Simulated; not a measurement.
YIn3: do energies and stresses tell the same story?

Level of theory: DFT PBE, scalar-relativistic, plane waves, PAW.

Settings: cutoff 420 eV, Γ-centred mesh 10×10×10 on the computed 4-atom cell, Gaussian smearing of 0.10 eV; no spin polarisation.

Relaxed cell: Pm-3m, a = 4.652 Å, b = 4.652 Å, c = 4.652 Å, α = 90.00°, β = 90.00°, γ = 90.00°, 4 atoms in the primitive cell. Whether it is the stable form of this composition wasn't checked.

Energies at zero smearing and pressures from the stress tensor, at volumes with shape and atoms relaxed:
```
V (Å³/atom) E − E(first) (meV/atom) P (GPa)
     22.145                     0.00     9.32
     22.900                   -36.61     6.36
     23.655                   -60.45     3.87
     24.410                   -73.54     1.77
     25.165                   -77.53     0.00
     25.920                   -73.85    -1.50
     26.675                   -63.73    -2.76
     27.681                   -41.95    -4.13
```

**Question.** Check P = −dE/dV between neighbouring volumes, and get the bulk modulus from the pressures alone.

**Answer.** With 1 eV/Å³ = 160.2 GPa:
```
middle V (Å³/atom)  −ΔE/ΔV (GPa) mean P (GPa)
            22.523         7.769         7.841
            23.277         5.059         5.114
            24.032         2.778         2.821
            24.787         0.848         0.885
            25.542        -0.781        -0.748
            26.297        -2.147        -2.125
            27.178        -3.468        -3.445
```

The two differ by 0.07 GPa at most. The mean of two end pressures misses the average over a step by about ΔV² P″/12, up to 0.04 GPa here; with that taken off 0.03 GPa remains. The stress is the derivative of the free energy, not of the energy at zero smearing, and with free energies 0.00 GPa remains. Around V = 25.165 Å³/atom, the two neighbours give B = −V ΔP/ΔV = 25.165 × 3.27 / 1.510 = 54.4 GPa, against B0 = 54.0 GPa from the Birch–Murnaghan fit of the energies.

Wall time of the runs with 4 atoms in the input, where recorded: PBE single point (8 runs), 6.7 to 35 s each; PBE cell relaxation, 62 s. They ran on one thread of Intel Xeon Platinum 8488C (Sapphire Rapids), where recorded. Launch command of the longest: `dft run input.yaml --threads 1 --pin off --max-ram 2560MiB --backend cpu --events-out ev --progress --plain --runs-dir out`. This isn't a like-for-like benchmark. Some hosts were shared, and the program was a development build.
